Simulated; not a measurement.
Crystal: TlCl.

```
Tl Cl
1.0
     3.83400    0.00000    0.00000
     0.00000    3.83400    0.00000
     0.00000    0.00000    3.83400
Tl Cl
1 1
Cartesian
  0.0000 0.0000 0.0000
  1.9170 1.9170 1.9170
```

- Program: an electronic-structure code
- Task: relaxation of cell and atoms
- Functional: BLYP
- Potentials or basis: all-electron LAPW, scalar-relativistic
- Basis error allowed: 0.001 eV/atom
- k mesh: 7 × 7 × 7
- Occupations: fermi-dirac, width 0.05 eV
- Spin: no spin polarisation

At the start: volume 28.18 Å³/atom.

**Question.** Where does the relaxation end?

**Answer.** Over 5 steps the energy falls by 41.8 meV/atom and the volume is 32.43 Å³/atom (+15.1 %); space group Pm-3m (No. 221, to 0.05 Å).

The path:
```tsv
step	energy change (eV)	largest force (eV/Å)	volume (Å³)
1	0.0000	0.0000	56.36
2	-0.0716	0.0000	61.35
3	-0.0830	0.0000	64.02
4	-0.0837	0.0000	64.87
5	-0.0837	0.0000	64.87
```

Final structure:
```yaml
crystal:
  lattice:
    - [4.01795, 0.00000, 0.00000]
    - [0.00000, 4.01795, 0.00000]
    - [0.00000, 0.00000, 4.01795]
  atoms:
    - { symbol: Tl, position: [0.00000, 0.00000, 0.00000] }
    - { symbol: Cl, position: [0.50000, 0.50000, 0.50000] }
```

Caveat: the volume moved by over 15 %; the volume moved by +15 % from the deposited cell, more than functionals usually miss.

The BLYP cell relaxation behind this (2 atoms in its input) took 18 s of wall time on one thread of Arm Neoverse V1, with a peak memory of 0.27 GiB. Command: `dft run input.yaml --threads 1 --pin off --max-ram 3072MiB --backend cpu --events-out ev --progress --plain --runs-dir out`. The host was shared, so the time is rough. The program was a development build.
